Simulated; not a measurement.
Cell and atoms are relaxed with the symmetry kept. Start:

Space group R-3m:H (No. 166). a = 3.904 Å, b = 3.904 Å, c = 27.349 Å, α = 90.00°, β = 90.00°, γ = 120.00°
| atom | site | symmetry | x | y | z |
| --- | --- | --- | --- | --- | --- |
| In | 6c | 3m | 0.3333 | 0.6667 | 0.8728 |
| Se | 6c | 3m | 0.6667 | 0.3333 | 0.7328 |
| Se | 3a | -3m | 0.0000 | 0.0000 | 0.0000 |

These are results of DFT PBE+D3(BJ), scalar-relativistic, plane waves, PAW, not measurements.

Plane waves to 420 eV, a k mesh through Γ of 12×12×12 on the computed 5-atom cell and Gaussian smearing (0.10 eV); no spin polarisation.

Problem. What does it relax to?

Solution. The volume increases by 0.22 Å³/atom to 24.29 Å³/atom, and the energy falls by 4.0 meV/atom. Final structure:
```
CELL_PARAMETERS angstrom
2.00838 1.15954 8.69051
-2.00838 1.15954 8.69051
0.00000 -2.31907 8.69051
ATOMIC_POSITIONS crystal
In 0.20672 0.20672 0.20672
In 0.79328 0.79328 0.79328
Se 0.40013 0.40013 0.40013
Se 0.59987 0.59987 0.59987
Se 0.00000 0.00000 0.00000
```

Cost: 1 run of about 7.9 core-minutes, on Intel Xeon Platinum 8488C (Sapphire Rapids) (shared hosts).